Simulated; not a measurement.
PbSe: the effect of functional

Crystal: PbSe.

```
Pb Se
1.0
     3.73318    0.00000    0.00000
     0.00000    3.73318    0.00000
     0.00000    0.00000    3.73318
Pb Se
1 1
Cartesian
  0.0000 0.0000 0.0000
  1.8666 1.8666 1.8666
```

Measurements of this composition are mostly on another form, of space group No. 225.

The cell isn't the ideal one: volume scaled by 0.96.

Alike in all runs:

```yaml
Program: an electronic-structure code
Task: single point
Potentials_or_basis: all-electron LAPW, scalar-relativistic
Cutoff: 162 eV (chosen from the basis error)
Basis_error_allowed: 0.001 eV/atom
k_mesh: 7 × 7 × 7
Occupations: fermi-dirac, width 0.05 eV
Spin: no spin polarisation
```

Question: One run gave: pressure -1.3 GPa. Which functional did it use?
A. PBEsol
B. r2SCAN
C. LDA

Answer: A.

```tsv
functional	pressure (GPa)
LDA	-3.0
PBEsol	-1.3
r2SCAN	1.4
```

Time and hardware: 3 timed runs behind this (inputs of 2 atoms) needed 7.9 to 11 s of wall time each, on one thread of Arm Neoverse V1. The hosts were shared with other jobs. The program was a development build.
